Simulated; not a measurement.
**HfS₃: experiment and calculation**

**The experiment to reproduce.**

From “Insulator-to-superconductor transition in quasi-one-dimensional HfS3 under pressure”, 2021, arxiv:2111.02060, for a bulk crystal of HfS3: band gap 2.45 eV (optical).

The runs below are set against these values where they give the same quantity.

Level of theory: DFT r2SCAN, scalar-relativistic, plane waves, PAW.

Plane waves to 500 eV, a k mesh through Γ of 6×8×4 on the computed 8-atom cell and Gaussian smearing (0.02 eV); no spin polarisation.

Relaxed structure, symmetry kept:

```yaml
crystal:
  lattice:
    - [5.14253, 0.00000, 0.00337]
    - [0.00000, 3.60870, 0.00000]
    - [-1.20192, 0.00000, 9.14743]
  atoms:
    - { symbol: Hf, position: [0.28504, 0.75000, 0.65079] }
    - { symbol: Hf, position: [0.71496, 0.25000, 0.34921] }
    - { symbol: S, position: [0.87704, 0.75000, 0.17922] }
    - { symbol: S, position: [0.12296, 0.25000, 0.82078] }
    - { symbol: S, position: [0.23796, 0.25000, 0.44837] }
    - { symbol: S, position: [0.76204, 0.75000, 0.55163] }
    - { symbol: S, position: [0.52686, 0.25000, 0.82055] }
    - { symbol: S, position: [0.47314, 0.75000, 0.17945] }
```

| Property | Result |
| --- | --- |
| Space group | P2_1/m (No. 11) |
| Volume per atom | 143.2 bohr³ |
| Formation energy from the elements' standard states (uncorrected) | -1.372 eV/atom |
| Generalised Kohn–Sham band gap | 1.48 eV, indirect from Γ to B |
| Löwdin character of the top 1 eV of the valence band | S 3p 81 %, Hf 5d 16 % |
| Löwdin character of the lowest 1 eV of the conduction band | S 3p 46 %, Hf 5d 42 %, unprojected 5 % |
| Electron masses at the edge by Cartesian direction of the standard setting (m_e; degenerate bands sorted by energy; no spin-orbit coupling) | x: 1.0; y: 0.28; z: 3.7 |
| Hole masses at the edge by Cartesian direction of the standard setting (m_e; degenerate bands sorted by energy; no spin-orbit coupling) | x: 0.38; y: 4.0; z: 4.1 |
| Bader charges (e) | Hf (2 in the cell) 2.19, S (2 in the cell) -0.52, S (2 in the cell) -1.15, S (2 in the cell) -0.52 |

Spin-orbit coupling is left out, which matters for the bands of heavy elements. Each cell of HfS3 holds layers, and where no dispersion correction was added their binding is poorly described.

A measured band gap of HfS3 is 2.45 eV (optical; the paper above); the calculated 1.48 eV misses it by -0.97 eV. Kohn–Sham gaps of semilocal functionals fall short of measured ones as a rule; spin-orbit coupling, left out here, would usually lower the calculated gap of a compound with heavy elements. Lattice constants aren't compared, since papers order the axes of such cells in different ways.

Time and hardware: 4 of the runs behind this (inputs of 2 to 32 atoms) took 31 s to 2.8 min of wall time each, on 1 to 10 threads of Arm Neoverse V2 or Intel Xeon Platinum 8259CL (Skylake/Cascade Lake), where recorded. For example: r2SCAN single point, 2.8 min on 2 threads. Launch command of the longest: `dft run input.yaml --threads 2 --pin off --max-ram 5120MiB --backend cpu --events-out ev --progress --plain --runs-dir out`. Some hosts were shared, so the times are rough. The program was a development build.
